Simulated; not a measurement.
**FeSb2 (Pnnm): energies of magnetic orders**

One table from this session's results is given with a row withheld; the runs are named, their logs left out.

Method: DFT PBE, scalar-relativistic, plane waves, PAW.

4 further runs of the same task are left out: 2 that didn't finish, 2 set aside as unsound or not needed.

### The structure to begin with

It takes space group Pnnm (No. 58, orthorhombic). The conventional cell has a = 5.846 Å, b = 6.528 Å, c = 3.167 Å, α = 90.00°, β = 90.00°, γ = 90.00°. Fe (site symmetry 2/m) is surrounded by 6 Sb at 2.56 to 2.59 Å. Sb (site symmetry m) has 3 Fe at 2.56 to 2.59 Å and 1 Sb at 2.93 Å as nearest neighbours.

As a file:

```cif
data_structure
_symmetry_space_group_name_H-M 'P 1'
_symmetry_Int_Tables_number 1
_cell_length_a 5.8462
_cell_length_b 6.5282
_cell_length_c 3.1668
_cell_angle_alpha 90.000
_cell_angle_beta 90.000
_cell_angle_gamma 90.000
_cell_volume 120.86
loop_
_atom_site_label
_atom_site_type_symbol
_atom_site_fract_x
_atom_site_fract_y
_atom_site_fract_z
_atom_site_occupancy
Fe1 Fe 0.00000 0.00000 0.00000 1
Fe2 Fe 0.50000 0.50000 0.50000 1
Sb1 Sb 0.19029 0.64598 0.00000 1
Sb2 Sb 0.80971 0.35402 0.00000 1
Sb3 Sb 0.69029 0.85402 0.50000 1
Sb4 Sb 0.30971 0.14598 0.50000 1
```

This cell comes from an earlier session at PBE: 20.144 Å³/atom at 0.00 GPa, on a 8×6×12 mesh.

Set-up of the first run:

Contents of input.yaml:

```yaml
crystal:
  lattice:
    - [5.8462392386, 0.0, 0.0]
    - [0.0, 6.5282192247, 0.0]
    - [0.0, 0.0, 3.1668241931]
  atoms:
    - { symbol: Fe, position: [0.0, 0.0, 0.0], spin: 2.5 }
    - { symbol: Fe, position: [0.5, 0.5, 0.5], spin: -2.5 }
    - { symbol: Sb, position: [0.1902935786, 0.6459813456, 0.0] }
    - { symbol: Sb, position: [0.8097064214, 0.3540186544, 0.0] }
    - { symbol: Sb, position: [0.6902935786, 0.8540186544, 0.5] }
    - { symbol: Sb, position: [0.3097064214, 0.1459813456, 0.5] }
basis:
  ecutwfc: 420
  ecutrho_ratio: 4
kpoints:
  mp_grid: { grid: [8, 6, 12] }
hamiltonian:
  xc: pbe
scf:
  occupations: { method: gaussian, width: 0.05 }
  lower_state_search: "off"
output:
  forces: true
  stress: true
  eigenvalues: true
  populations: true
magnetization:
  spin_polarized: true
```

Run with:

```
dft run input.yaml --threads 4 --pin off --max-ram 10240MiB --backend cpu --events-out ev --progress --plain --runs-dir out
```

Steps of the session up to this table: Antiferromagnetic, in the cell as typed; Ferromagnetic, larger cell; Antiferromagnetic, propagation vector (0, 0, 1/2); No spin polarisation.

One of the session's tables, all rows but one given; the rest of the session is left out.

It belongs to the step «The orders side by side». 

```
                                            order  above the lowest (meV/atom)  largest moment (μB)  pressure (GPa)
                                    ferromagnetic                          0.8                 0.00             0.0
          antiferromagnetic, in the cell as typed                          5.8                 1.21             2.1
antiferromagnetic, propagation vector (0, 0, 1/2)                            ?                    ?               ?
                             no spin polarisation                          0.8                 0.00             0.0
```

**Question.** Estimate the row for antiferromagnetic, propagation vector (0, 0, 1/2).

As computed: above the lowest (meV/atom): 0.0; largest moment (μB): 0.49; pressure (GPa): 0.4. In the column «above the lowest (meV/atom)» it is the lowest.

The first row is the run of the earlier session that started with parallel moments (-5816.5055 eV/atom).

Caveats from the session: Only these orders were tried, at zero temperature; the one found in experiment may not be among them. Warnings in the runs' records: seeded moment not kept.

Wall time of the runs with 6 to 12 atoms in the input, where recorded: PBE single point (4 runs), 8.4 s to 8.1 min each; PBE cell relaxation (2 runs), 4.5 to 15 min each. They ran on 4 threads of Intel Xeon Platinum 8488C (Sapphire Rapids). The times give a sense of scale, and aren't a controlled comparison. The hosts were shared with other jobs. The program was a development build.
